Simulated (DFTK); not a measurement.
# ScF3 in DFTK: convergence with tol

Crystal: ScF3.

```
CELL_PARAMETERS angstrom
4.01245 0.00000 0.00000
0.00000 4.01245 0.00000
0.00000 0.00000 4.01245
ATOMIC_POSITIONS crystal
Sc 0.00000 0.00000 0.00000
F 0.00000 0.00000 0.50000
F 0.00000 0.50000 0.00000
F 0.50000 0.00000 0.00000
```

```yaml
Program: DFTK 0.8.2
Task: convergence study
Functional: LDA
Potentials_or_basis: dojo.nc.sr.lda.v0_4_1.standard.upf (LDA)
Cutoff: 1143 eV
k_mesh: 3 × 3 × 3
Occupations: fermi-dirac, width 0.02 eV
Spin: no spin polarisation
```

These are the settings of the first run; the series varies tol, with any setting tied to it.

Hardware: 1 thread of Intel(R) Xeon(R) Platinum 8375C CPU @ 2.90GHz (Ice Lake) (shared host).

Problem. The values tried are 0.1, 0.01, 0.001, 0.0001, 1e-05, 1e-06, 1e-08, loosest first. From which on does the pressure stay within 0.1 GPa of the tightest run that finished?

Solution. From 0.0001 on.

```csv
tol,"energy less the tightest run, at zero smearing (meV/atom)",pressure (GPa),gap on the mesh (eV),SCF cycles
0.1,8.54,-12.50,6.190,5
0.01,0.57,-1.70,6.436,7
0.001,0.01,-3.33,6.369,9
0.0001,0.00,-3.09,6.376,13
1e-05,0.00,-3.09,6.376,15
1e-06,0.00,-3.09,6.376,18
1e-08,0.00,-3.09,6.376,22
```

Against the tightest run, the energy stays within 1 meV/atom from 0.01 on; the gap on the mesh stays within 0.01 eV from 0.001 on. The tightest run that finished is the yardstick and may itself not be fully converged.

Caveat, for the tightest run too: the k mesh is coarse (spacing up to 0.52 Å⁻¹), so the values aren't converged; an odd mesh through Γ misses points on the zone boundary, where band edges often lie.

Time and hardware: 7 timed runs behind this needed 9.1 to 28 s of wall time each (median 18 s), on one thread of Intel Xeon Platinum 8375C (Ice Lake). Launch command: `julia --threads=1 run.jl`. The machines were shared with other jobs, which can slow a run.
